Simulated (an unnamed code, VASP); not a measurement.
Given: the input of a run of the unnamed code on GaSb.

The input input.yaml:

```yaml
crystal:
  lattice:
    - [0.0, 3.059, 3.059]
    - [3.059, 0.0, 3.059]
    - [3.059, 3.059, 0.0]
  atoms:
    - { symbol: Sb, position: [0.75, 0.75, 0.75] }
    - { symbol: Ga, position: [0.0, 0.0, 0.0] }
kpoints:
  mp_grid: { grid: [8, 8, 8] }
scf:
  occupations: { method: fermi_dirac, width: 0.05 }
hamiltonian:
  xc: revpbe
  pseudopotentials: { kind: all_electron, lapw: { basis_error: 0.001 } }
output:
  forces: true
  stress: true
relax:
  f_tol: 0.02
  max_steps: 60
  cell: {}
```

Potentials or basis: all-electron LAPW, scalar-relativistic.

Command:

```bash
$ dft run input.yaml --threads 1 --pin off --max-ram 3072MiB --backend cpu --events-out ev --progress --plain --runs-dir out
```

Task: Translate it to VASP 6.6.1. Potentials there: VASP PAW PBE potentials, release 64 (Sb, Ga_d).

Result: As run (the cutoff follows the program's own potentials):

The input INCAR:

```
SYSTEM = GaSb
PREC = Accurate
ENCUT = 600
EDIFF = 1E-7
ISMEAR = -1
SIGMA = 0.05
LREAL = .False.
LASPH = .True.
NELM = 80
ALGO = Normal
ISIF = 3
LWAVE = .False.
LCHARG = .False.
GGA = RE
IBRION = 2
NSW = 80
EDIFFG = -0.02
```

Contents of KPOINTS:

```
Automatic mesh
0
Gamma
  8 8 8
  0 0 0
```

POSCAR

```
GaSb
1.0
    0.0000000000      3.0590000000      3.0590000000
    3.0590000000      0.0000000000      3.0590000000
    3.0590000000      3.0590000000      0.0000000000
Sb Ga
1 1
Direct
    0.7500000000      0.7500000000      0.7500000000
    0.0000000000      0.0000000000      0.0000000000
```

Potentials or basis: VASP PAW PBE potentials, release 64 (Sb, Ga_d).

Run with:

```bash
$ cat potpaw_PBE.64/Sb/POTCAR potpaw_PBE.64/Ga_d/POTCAR > POTCAR
$ mpirun -np 1 vasp_std > vasp.out
```

Both were run:

|  | VASP | unnamed code | unnamed code less VASP |
| --- | --- | --- | --- |
| relaxed volume (Å³/atom) | 30.77 | 30.74 | -0.028 |
| relaxed cell length with the largest relative difference (Å) | 4.431 | 4.430 | -0.0013 |
| energy change over the relaxation (meV/atom) | -22 | -21 | +0.7 |

The unnamed code ran all-electron here, so the differences hold the error of VASP's frozen core and of both bases.

Caveats: the PAW data sets were made with another functional, which shifts forces and pressure a little (VASP); this crystal is a semiconductor, whose small gap the functional closes, so the metal is an error of the method (VASP). Spin-orbit coupling is left out, which matters for the levels of Sb. Zero-point motion and thermal expansion aren't in these numbers.

How long it took:

|  | unnamed code | VASP |
| --- | --- | --- |
| wall time | 102 s | not given |
| run on | 1 thread | 1 core |
| processor | Intel Xeon at 2.5 GHz (Skylake/Cascade Lake) | Intel Xeon Platinum 8559C (Emerald Rapids) |
| launch command | `dft run input.yaml --threads 1 --pin off --max-ram 3072MiB --backend cpu --events-out ev --progress --plain --runs-dir out` | `mpirun -np 1 vasp_std > vasp.out` |

Each run was timed once on a shared host, so it is rough. The unnamed code's time covers its whole relaxation, of 5 steps. The unnamed code was a development build.
